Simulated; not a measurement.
# Structure search for Mo3Os

The calculation used DFT PBE, scalar-relativistic, plane waves, PAW. Settings: cutoff 420 eV, Γ-centred meshes spaced at most about 0.3 Å⁻¹, and about 0.25 Å⁻¹ or finer for metals (2π included), Gaussian smearing. No spin polarisation.

Formation energies are uncorrected and refer to the elements' standard structures at the same level.

Temperature and zero-point effects are left out. Only the structures computed here compete, so a lower one can exist. These runs have no spin–orbit coupling, which can matter for Os.

Invented guesses and database cells were relaxed alike, and ends that match in structure were merged. ΔE counts from the first row. Coordination counts all near atoms (those within 1.25 times the shortest distance at each site; a plus sign parts nearer from farther groups; a slash parts the counts of unlike sites). The ends were matched against large subsets of the Crystallography Open Database and the Materials Project, so a missing match doesn't prove that a structure is unreported.

| # | reached from | type and space group | atoms | Å³/atom | coordination | ΔE (meV/atom) | gap on mesh (eV) | in databases |
| --- | --- | --- | --- | --- | --- | --- | --- | --- |
| 1 | a cell as deposited in COD | A15, Pm-3n (No. 223) | 8 | 15.5 | Mo 2+12, Os 12 | 0 | 0.00 | COD |
| 2 | Li3Zn type (Fm-3m) | BiF3 (D0_3), Fm-3m (No. 225) | 4 | 15.5 | Mo 8+6, Os 8+6 | 141 | 0.00 | no match |
| 3 | Al3Cu type (P4/mmm) | P4/mmm (No. 123) | 4 | 15.7 | Mo 12, Os 12 | 165 | 0.00 | no match |
| 4 | TiAl3 (D0_22) type (I4/mmm) | TiAl3 (D0_22), I4/mmm (No. 139) | 4 | 15.5 | Mo 12, Os 12 | 222 | 0.00 | no match |
| 5 | Ni3Sn (D0_19) type (P6_3/mmc) | Ni3Sn (D0_19), P6_3/mmc (No. 194) | 8 | 15.5 | Mo 12, Os 12 | 245 | 0.00 | no match |
| 6 | Na3As type (P6_3/mmc) | Na3As, P6_3/mmc (No. 194) | 8 | 16.5 | Mo 3+6/1+10, Os 5+6 | 376 | 0.00 | no match |

The lowest: Space group Pm-3n (No. 223), cubic, a = 4.990 Å. Mo is surrounded by 2 Mo at 2.49 Å, 4 Os at 2.79 Å and 8 Mo at 3.06 Å; Os is surrounded by 12 Mo at 2.79 Å. Its energy over the elements is +0.01 eV/atom. It is a structure that the Crystallography Open Database (COD) lists.

Space group Pm-3n (No. 223). a = 4.990 Å, b = 4.990 Å, c = 4.990 Å, α = 90.00°, β = 90.00°, γ = 90.00°
```json
{"atom": "Mo", "site": "6c", "symmetry": "-4m.2", "x": "0.2500", "y": "0.0000", "z": "0.5000"}
{"atom": "Os", "site": "2a", "symmetry": "m-3.", "x": "0.0000", "y": "0.0000", "z": "0.0000"}
```

The second: Space group Fm-3m (No. 225), cubic, a = 6.277 Å. Mo on a site of symmetry -43m is surrounded by 4 Mo at 2.72 Å, 4 Os at 2.72 Å and 6 Mo at 3.14 Å; around Mo on a site of symmetry m-3m lie 8 Mo at 2.72 Å and 6 Os at 3.14 Å; Os has 8 Mo at 2.72 Å and 6 Mo at 3.14 Å. Counting all near atoms, the first has Mo 2+12, Os 12 and the second has Mo 8+6, Os 8+6. Cells relaxed within their symmetry can be saddle points.

```
CELL_PARAMETERS angstrom
0.00000 3.13865 3.13865
3.13865 0.00000 3.13865
3.13865 3.13865 0.00000
ATOMIC_POSITIONS crystal
Mo 0.25000 0.25000 0.25000
Mo 0.75000 0.75000 0.75000
Mo 0.50000 0.50000 0.50000
Os 0.00000 0.00000 0.00000
```

Some candidate types were left out of the draw beforehand, so a known form may be missing.
